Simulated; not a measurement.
TaS2:

```
CELL_PARAMETERS angstrom
3.33852 0.00000 0.00000
-1.66926 2.89124 0.00000
0.00000 0.00000 12.55107
ATOMIC_POSITIONS crystal
Ta 0.00000 0.00000 0.75000
Ta 0.00000 0.00000 0.25000
S 0.33333 0.66667 0.37347
S 0.66667 0.33333 0.87347
S 0.66667 0.33333 0.62653
S 0.33333 0.66667 0.12653
```

The cell is a database's computed one.

| Property | Result |
| --- | --- |
| Program | unnamed code |
| Task | relaxation of cell and atoms |
| Functional | BLYP |
| Dispersion | D3(BJ) |
| Potentials or basis | built-in PAW |
| Cutoff | 420 eV (not typed: the program's choice for these potentials) |
| k mesh | 9 × 9 × 3 |
| Occupations | fermi-dirac, width 0.05 eV |
| Spin | no spin polarisation |

At the start: volume 20.19 Å³/atom.

Problem. How do energy, volume and symmetry change on relaxing?

Solution. It ends after 6 steps and the volume is 18.20 Å³/atom (-9.9 %); space group P6_3/mmc (No. 194, to 0.05 Å).

Step by step:
| step | energy change (eV) | largest force (eV/Å) | volume (Å³) |
| --- | --- | --- | --- |
| 1 | 0.0000 | 0.5362 | 121.15 |
| 2 | -0.1625 | 0.3769 | 111.58 |
| 3 | -0.2383 | 0.2868 | 108.29 |
| 4 | -0.2479 | 0.0329 | 109.60 |
| 5 | -0.2484 | 0.0017 | 109.20 |
| 6 | -0.2475 | 0.0018 | 109.20 |

Final structure:
```
Ta S
1.0
     3.32242    0.00000    0.00000
    -1.66121    2.87730    0.00000
     0.00000    0.00000   11.42259
Ta S
2 4
Direct
  0.00000 0.00000 0.75000
  0.00000 0.00000 0.25000
  0.33333 0.66667 0.38702
  0.66667 0.33333 0.88702
  0.66667 0.33333 0.61298
  0.33333 0.66667 0.11298
```

Caveat: the plane-wave basis is chosen anew once the cell has moved, so the energies of steps on either side of that aren't comparable; the PAW data sets come from PBE, with cores solved anew for the run's functional, which leaves a small shift of forces and pressure.

Cost: the BLYP+D3(BJ) cell relaxation behind this (6 atoms in its input) took 51 s (wall time) on 2 threads of Intel Xeon at 2.5 GHz (Skylake/Cascade Lake), with a peak memory of 0.46 GiB. Command: `dft run input.yaml --threads 2 --pin off --max-ram 5632MiB --backend cpu --events-out ev --progress --plain --runs-dir out`. The host was shared with other jobs. The program was a development build.
